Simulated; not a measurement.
## CdTe: all-electron results

```
Cd Te
1.0
     4.63327    0.00000    0.00000
    -2.31663    4.01253    0.00000
     0.00000    0.00000    7.60243
Cd Te
2 2
Cartesian
  0.0000 2.6750 0.0028
  2.3166 1.3375 3.8040
  0.0000 2.6750 2.8481
  2.3166 1.3375 6.6494
```

Atoms are numbered in the order listed.

The cell is the one relaxed in the Materials Project (mp-12779), not relaxed further here; entries there can be hypothetical.

Spin–orbit coupling is left out, though it moves levels of the heavy atoms by tenths of an eV or more.

Levels of theory: DFT, PBEsol, all-electron LAPW, scalar-relativistic; DFT, PBEsol, PAW with the program's default frozen-core files, scalar-relativistic; DFT, PBEsol, all-electron PAW with datasets made for the crystal, scalar-relativistic.

For LAPW: a Γ-centred 8×8×4 k mesh, Fermi–Dirac smearing of 0.01 eV, basis error target 0.5 meV/atom, no spin polarisation. PAW takes a cutoff of 420 eV at this cell (files made with PBE, cores remade for this functional). The crystal-made all-electron datasets (AE datasets) take a cutoff of 240 eV at this cell. The runs share mesh, smearing and spin set-up. Values come from LAPW unless marked.

Spin–orbit coupling is left out, which moves gradients at and beside heavy atoms by some per cent and at worst by a factor of two.

```
Pressure at this cell                                                                                                  : -1.26 GPa
Band gap                                                                                                               : 0.59 eV, direct at Γ
Largest force                                                                                                          : 0.00012 Ha/bohr on Cd2
Löwdin charges (with 0.43 e of the cell spilling out of the atomic basis, so their sizes and signs hang on that basis) : Cd1 1.14, Te3 -0.92 e
Bader charges (from the PAW run)                                                                                       : Cd1 +0.49, Te3 -0.49 e
Field gradients Vzz (crystal-made datasets)                                                                            : Cd1 0.07 (η = 0.00), Te3 0.82 (η = 0.00) in 10²¹ V/m²
Volume per atom                                                                                                        : 35.33 Å³
```

Timing: 3 timed runs behind this (inputs of 4 atoms) needed 61 s to 4.2 min of wall time each, on one thread of Arm Neoverse V2. Launch command: `dft run input.yaml --threads 1 --pin off --max-ram 6144MiB --backend cpu --events-out ev --progress --plain --runs-dir out`. The hosts were shared, so the times are rough. The program was a development build.
